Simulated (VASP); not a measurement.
The system is YNi2P2.

```xyz
5
Lattice="-1.9295 1.9295 4.6660 1.9295 -1.9295 4.6660 1.9295 1.9295 -4.6660" Properties=species:S:1:pos:R:3 pbc="T T T"
Y     0.0000    0.0000    0.0000
Ni    1.9295    0.0000    2.3330
Ni    0.0000    1.9295    2.3330
P     0.0000    0.0000    5.8325
P     0.0000    0.0000    3.4995
```

Base run:

| Item | Value |
| --- | --- |
| Program | VASP 6.6.1 |
| Functional | PBE |
| Potentials or basis | VASP PAW PBE potentials, release 64 (Y_sv, Ni, P) |
| Cutoff | 520 eV |
| k mesh | 7 × 7 × 7 |
| Occupations | fermi-dirac, width 0.05 eV |
| Spin | collinear spin, ferromagnetic start |
| Starting moments | [0.0, 1.0, 1.0, 0.0, 0.0] μB |
| Hubbard terms | Ni d U = 2 eV, Y d U = 2 eV |

Its results: band gap on the k mesh none (metal or under the smearing width); pressure 3.9 GPa; net moment 0.00 μB per cell; largest force 0.089 eV/Å.

**Question.** The run is repeated on the same cell with these changes: hubbard terms from Ni d U = 2 eV, Y d U = 2 eV to none. What comes out?

**Answer.** Band gap on the k mesh none (metal or under the smearing width); pressure 3.3 GPa; net moment 0.00 μB per cell; largest force 0.348 eV/Å.

Caveats: the cell's inner coordinates are idealised or old, which leaves forces on the atoms; the U is typed as a test and isn't derived for this compound (some runs).

Wall times with 5 atoms in the input: PBE+U single point, 3.4 min; PBE single point, 3.8 min. They ran on one MPI rank of Intel Xeon Platinum 8259CL (Skylake/Cascade Lake). Launch command: `mpirun -np 1 vasp_std > vasp.out`. This isn't a like-for-like benchmark. The hosts were shared, so the times are rough.
